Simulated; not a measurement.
## GaN: energy along a strain

GaN, F-43m, a = 4.548 Å. This isn't the usual stable structure of the compound. The program: PBE, PAW, 420 eV, Γ-centred 10×10×10 mesh on 2 atoms, Gaussian smearing 0.05 eV; no spin polarisation. Cell vectors (Å): 0.000 2.274 2.274; 2.274 0.000 2.274; 2.274 2.274 0.000. The cell is strained by x per cent times the pattern (0 0 0 1 0 0) in the order xx yy zz yz xz xy (engineering shears), with fractional coordinates held. y is the free energy over the start, V0 = 11.763 Å³/atom. Symmetry makes y even in x.

```tsv
x (%)	y (meV/atom)
-6.00	?
-3.00	5.82
0.00	0.00
0.75	0.36
1.50	1.45
2.25	3.27
3.75	9.09
4.50	13.10
5.25	17.86
```

Fit y = c2 x² + c4 x⁴ to the other rows, get the stiffness along the pattern, and predict the missing energy.

Least squares on the rows shown. y = 0.64508 x² + 0.00010201 x⁴. The clamped-ion stiffness p·C·p = 2 × 6.451 eV × 160.2 / 11.763 Å³ = 176 GPa, which is C44 in these axes. At x = -6.00 the fit asked for gives 23.36 meV/atom. The run gave 23.35 meV/atom, so the fit is 0.01 meV/atom too high, a small miss on the scale of the series.

Cost: 9 runs of about 0.41 core-minutes in all, on Intel Xeon 6975P-C (Granite Rapids) (shared hosts).